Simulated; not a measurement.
# CoCN (R3m): equation of state

Aim: energy against volume of CoCN in PBE, for its equilibrium volume and stiffness.

Everything below comes from runs of the program. Logs are shortened: lines on timing, memory, paths and dates and some standing lists are left out, and cuts for length are marked.

## (1) The crystal as given

Symmetry: R3m, No. 160, trigonal system. Conventional cell: a = 2.804 Å, b = 2.804 Å, c = 10.821 Å, α = 90.00°, β = 90.00°, γ = 120.00°. Co (site symmetry 3m) has 3 N at 1.99 Å and 3 C at 2.00 Å as nearest neighbours. Around N (site symmetry 3m) lie 1 C at 1.27 Å. C (site symmetry 3m) is surrounded by 1 N at 1.27 Å.

The cell comes from a database or a generator and needn't be the stable form of this composition.

## (2) Equation of state, PBE, collinear spin, ferromagnetic start

Potentials or basis: all-electron LAPW, scalar-relativistic.

This step only gathers the single runs of the series.

Results:

```yaml
Equilibrium_volume: 8.15 Å³/atom
Bulk_modulus_at_fixed_shape_and_positions: 285 GPa
Pressure_derivative_of_the_bulk_modulus: 4.4
```

Energy against volume, from the lowest point:
```
volume (Å³/atom)  energy (meV/atom)
           7.695              25.30
           7.859              10.00
           8.023               1.80
           8.187               0.00
           8.350               3.94
           8.514              13.02
           8.678              26.73
```

Caveat: the cell was scaled at fixed shape and fractional positions, which overstates the stiffness of a crystal with free parameters, most of all of layers and chains; the starting moments weren't kept.

Run time: the PBE equation of state behind this (3 atoms in its input) needed 11 min (wall time) on 4 threads of Arm Neoverse V1. The host was shared, so the time is rough. The program was a development build.
